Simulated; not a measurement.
# From three elastic constants to directional properties of ScCo

Theory: DFT PBEsol, scalar-relativistic, plane waves, PAW. Settings: 420 eV plane-wave cutoff, Γ-centred 14×14×14 mesh, Fermi-Dirac smearing of 0.15 eV. No spin polarisation.

The cell, relaxed at this level:
```cif
data_structure
_symmetry_space_group_name_H-M 'Pm-3m'
_symmetry_Int_Tables_number 221
_cell_length_a 3.0736
_cell_length_b 3.0736
_cell_length_c 3.0736
_cell_angle_alpha 90.000
_cell_angle_beta 90.000
_cell_angle_gamma 90.000
_cell_volume 29.04
loop_
_atom_site_label
_atom_site_type_symbol
_atom_site_symmetry_multiplicity
_atom_site_Wyckoff_symbol
_atom_site_fract_x
_atom_site_fract_y
_atom_site_fract_z
_atom_site_occupancy
Sc1 Sc 1 b 0.50000 0.50000 0.50000 1
Co1 Co 1 a 0.00000 0.00000 0.00000 1
```

In a metal, frequencies and elastic constants depend on the k mesh and the smearing, soft modes and shear constants most. Spin polarisation was left out, and a magnetic state may lie lower.

With ions relaxed, on the cubic axes: C11 = 211.8, C12 = 90.3, C44 = 56.6 GPa. The density is 5.941 g/cm³.

Problem. Is the crystal stable against strain, and how anisotropic is it?

Solution. Born's conditions hold: C11 + 2C12 = 392.4, C11 − C12 = 121.5 and C44 = 56.6 GPa are all positive. B = (C11 + 2C12)/3 = 130.8 GPa. The two shear moduli are C44 and C′ = (C11 − C12)/2 = 60.7 GPa, so Zener's ratio is A = C44/C′ = 0.93: nearly isotropic. The Cauchy pressure C12 − C44 is 33.7 GPa; it would vanish for pair forces between atoms on inversion centres at zero pressure, and a positive value is usual with metallic or many-body binding.

Problem. Give the sound speeds along the three symmetry directions.

Solution. The Christoffel equation gives ρv² for each branch:
```csv
direction,branch,ρv²,GPa,v (m/s)
[100],L,C11,211.8,5971
[100],T (×2),C44,56.6,3087
[110],L,(C11 + C12 + 2C44)/2,207.6,5912
[110],"T, u ∥ [001]",C44,56.6,3087
[110],"T, u ∥ [1-10]",(C11 − C12)/2,60.7,3197
[111],L,(C11 + 2C12 + 4C44)/3,206.3,5892
[111],T (×2),(C11 − C12 + C44)/3,59.4,3161
```

Problem. How does Young's modulus depend on direction?

Solution. Inverting gives S11 = 6.338, S12 = -1.895, S44 = 17.668 TPa⁻¹. Along a unit vector (l, m, n), 1/E = S11 − 2(S11 − S12 − S44/2)(l²m² + m²n² + n²l²), where the last bracket is 0, 1/4 and 1/3 for [100], [110] and [111]: E = 158, 151 and 148 GPa. With A < 1 the cube edge is stiffest. For a film on (001), the biaxial modulus is C11 + C12 − 2C12²/C11 = 225 GPa and the normal strain is −2C12/C11 = -0.85 times the in-plane one.

Cost: 2 runs of about 2.8 core-minutes in all, on Arm Neoverse V1 (shared hosts).